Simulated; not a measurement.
# Where the states of Ti2Pd lie

```
CELL_PARAMETERS angstrom
-1.54500 1.54500 5.02700
1.54500 -1.54500 5.02700
1.54500 1.54500 -5.02700
ATOMIC_POSITIONS crystal
Ti 0.34000 0.34000 0.00000
Ti 0.66000 0.66000 0.00000
Pd 0.00000 0.00000 0.00000
```

The conventional cell has a = 3.090 Å, b = 3.090 Å, c = 10.054 Å, α = 90.00°, β = 90.00°, γ = 90.00°. Ti (atom 1) has 4 Pd at 2.71 Å and 8 Ti at 2.84 to 3.09 Å as nearest neighbours. Around Pd (atom 3) lie 8 Ti at 2.71 Å and 4 Pd at 3.09 Å.

The cell comes from COD entry 1522585, which wasn't checked; take it as a given geometry.

Spin polarisation is left out, and whether a magnetic state lies lower isn't shown here.

Computed with DFT, PBEsol, all-electron LAPW, scalar-relativistic.

Settings: a Γ-centred 16×16×16 k mesh, Fermi–Dirac smearing of 0.05 eV, basis error target 0.5 meV/atom, no spin polarisation.

Problem. Which of the resolved shells contributes most within 0.3 eV of the Fermi level?

Solution. Ti 3d, with 72 % of all states there; Pd 4d follows with 12 %.

Problem. Where is the centre of the filled Pd 4d states between -14 eV and the top of the filled states?

Solution. -3.82 eV from the Fermi level.

Problem. Tabulate the density of states.

Solution. States per eV and cell, averaged over 0.6 eV, from -7.0 to 0.6 eV, with energies (bin centres) from the Fermi level; empty bins are left out. The partial columns, the largest 4 alone, are projections on Löwdin-orthogonalised atomic shells (those that the program's projection atoms carry: the occupied ones and, for some elements, an empty d or f shell; other empty shells have no column), summed over atoms of an element. Weights on diffuse s and p shells depend on that basis and aren't pure angular character.
```
E (eV)  total  Pd 4d  Ti 3d  Ti 4s  Ti 3p
  -6.8   0.11   0.00   0.00   0.10   0.00
  -6.2   0.30   0.02   0.01   0.25   0.00
  -5.6   0.51   0.09   0.03   0.35   0.01
  -5.0   3.05   2.09   0.37   0.50   0.01
  -4.4   4.98   3.97   0.53   0.41   0.02
  -3.8   6.33   5.03   0.89   0.29   0.02
  -3.2   3.17   2.50   0.39   0.23   0.01
  -2.6   1.24   0.48   0.34   0.36   0.01
  -2.0   1.38   0.25   0.67   0.38   0.01
  -1.4   1.99   0.23   1.36   0.25   0.01
  -0.8   4.96   0.42   3.96   0.23   0.02
  -0.2   2.32   0.26   1.65   0.12   0.00
   0.4   3.75   0.34   2.82   0.16   0.00
```

The run behind this (3 atoms in its input) took 4.1 min of wall time on one thread of Arm Neoverse V2, with a peak memory of 1.6 GiB. The command was `dft run input.yaml --threads 1 --pin off --max-ram 4096MiB --backend cpu --events-out ev --progress --plain --runs-dir out`. The host was shared, so the time is rough. The program was a development build.
